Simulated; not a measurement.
# AgI: the effect of functional

AgI:

```
I Ag
1.0
     0.00000    3.27909    3.27909
     3.27909    0.00000    3.27909
     3.27909    3.27909    0.00000
I Ag
1 1
Direct
  0.75000 0.75000 0.75000
  0.00000 0.00000 0.00000
```

Measurements of this composition are mostly on another form, of space group No. 229.

The cell isn't the ideal one: volume scaled by 1.04.

Alike in all runs:

| Property | Result |
| --- | --- |
| Program | unnamed code |
| Task | single point |
| Potentials or basis | all-electron LAPW, scalar-relativistic |
| Cutoff | 243 eV (chosen from the basis error) |
| Basis error allowed | 0.001 eV/atom |
| k mesh | 7 × 7 × 7 |
| Occupations | fermi-dirac, width 0.05 eV |
| Spin | no spin polarisation |

```csv
functional,gap on the mesh (eV),pressure (GPa)
LDA,1.05,-3.1
PBEsol,?,?
r2SCAN,1.83,0.2
```

Problem. What does the run with functional PBEsol give?

Solution. gap on the mesh 1.20 eV; pressure -1.5 GPa.

Caveats: spin-orbit coupling is left out, which moves the levels of the heavy elements.

Wall-clock times with 2 atoms in the input: PBEsol single point, 11 s; LDA single point, 14 s; r2SCAN single point, 15 s. They ran on one thread of Intel Xeon at 2.7 GHz. The times give a sense of scale, and aren't a controlled comparison. The hosts were shared, and the program was a development build.
